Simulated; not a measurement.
# Li2Si2O5: properties at the relaxed cell

Program: an electronic-structure code. Level of theory: DFT PBE, scalar-relativistic, plane waves, PAW. These are calculated values, not measurements.

**1. Starting point**

It takes space group Ccc2 (No. 37, orthorhombic). The conventional cell has a = 5.876 Å, b = 14.768 Å, c = 4.843 Å, α = 90.00°, β = 90.00°, γ = 90.00°. Li (site symmetry 1) is surrounded by 4 O at 1.95 to 2.08 Å. Around Si (site symmetry 1) lie 4 O at 1.59 to 1.67 Å. O (site symmetry 1) is surrounded by 1 Si at 1.59 Å and 3 Li at 1.95 to 1.97 Å. O (site symmetry 1) is surrounded by 2 Si at 1.67 Å and 1 Li at 2.08 Å. Around O (site symmetry 2) lie 2 Si at 1.63 Å.

Coordinates:

```cif
data_structure
_symmetry_space_group_name_H-M 'P 1'
_symmetry_Int_Tables_number 1
_cell_length_a 7.9472
_cell_length_b 7.9472
_cell_length_c 4.8430
_cell_angle_alpha 90.000
_cell_angle_beta 90.000
_cell_angle_gamma 136.605
_cell_volume 210.14
loop_
_atom_site_label
_atom_site_type_symbol
_atom_site_fract_x
_atom_site_fract_y
_atom_site_fract_z
_atom_site_occupancy
Li1 Li 0.90547 0.79034 0.50300 1
Li2 Li 0.09453 0.20966 0.50300 1
Li3 Li 0.20966 0.09453 0.00300 1
Li4 Li 0.79034 0.90547 0.00300 1
Si1 Si 0.49229 0.19645 0.50823 1
Si2 Si 0.50771 0.80355 0.50823 1
Si3 Si 0.80355 0.50771 0.00823 1
Si4 Si 0.19645 0.49229 0.00823 1
O1 O 0.24008 0.09704 0.60115 1
O2 O 0.75992 0.90296 0.60115 1
O3 O 0.90296 0.75992 0.10115 1
O4 O 0.09704 0.24008 0.10115 1
O5 O 0.72972 0.45551 0.67421 1
O6 O 0.27028 0.54449 0.67421 1
O7 O 0.54449 0.27028 0.17421 1
O8 O 0.45551 0.72972 0.17421 1
O9 O 0.50000 0.00000 0.56466 1
O10 O 0.00000 0.50000 0.06466 1
```

It is the result of an earlier relaxation at this level (volume 11.67 Å³/atom; gap on the mesh: 5.21 eV).

**2. Seeking the band edges over the whole zone**

The input, input.yaml:

```yaml
crystal:
  lattice:
    - [2.9381417221, -7.3840980849, 0.0]
    - [2.9381417221, 7.3840980849, 0.0]
    - [0.0, 0.0, 4.8429788627]
  atoms:
    - { symbol: Li, position: [0.9054736526, 0.7903360684, 0.5030034477] }
    - { symbol: Li, position: [0.0945263474, 0.2096639316, 0.5030034477] }
    - { symbol: Li, position: [0.2096639316, 0.0945263474, 0.0030034477] }
    - { symbol: Li, position: [0.7903360684, 0.9054736526, 0.0030034477] }
    - { symbol: Si, position: [0.4922887025, 0.1964529519, 0.5082273255] }
    - { symbol: Si, position: [0.5077112975, 0.8035470481, 0.5082273255] }
    - { symbol: Si, position: [0.8035470481, 0.5077112975, 0.0082273255] }
    - { symbol: Si, position: [0.1964529519, 0.4922887025, 0.0082273255] }
    - { symbol: O, position: [0.2400763782, 0.0970365733, 0.601152194] }
    - { symbol: O, position: [0.7599236218, 0.9029634267, 0.601152194] }
    - { symbol: O, position: [0.9029634267, 0.7599236218, 0.101152194] }
    - { symbol: O, position: [0.0970365733, 0.2400763782, 0.101152194] }
    - { symbol: O, position: [0.7297245878, 0.4555057847, 0.6742063491] }
    - { symbol: O, position: [0.2702754122, 0.5444942153, 0.6742063491] }
    - { symbol: O, position: [0.5444942153, 0.2702754122, 0.1742063491] }
    - { symbol: O, position: [0.4555057847, 0.7297245878, 0.1742063491] }
    - { symbol: O, position: [0.5, 0.0, 0.5646613671] }
    - { symbol: O, position: [0.0, 0.5, 0.0646613671] }
basis:
  ecutwfc: 420
kpoints:
  mp_grid: { grid: [4, 4, 6] }
  band_path: { path: [VBM, CBM], npoints: 2 }
hamiltonian:
  xc: pbe
scf:
  occupations: { method: gaussian, width: 0.02 }
output:
  forces: false
  stress: false
  eigenvalues: true
checkpoint:
  read: start.run
  write: ck
  compress: false
  write_wavefunctions: false
  write_every: 100000
```

Run with:

```
dft run input.yaml --threads 8 --pin off --max-ram 22528MiB --backend cpu --events-out ev --progress --plain --runs-dir out
```

What time and memory should one allow on 8 threads of Arm Neoverse V1, shared host?

About 31 s, with a peak of 1.1 GiB.
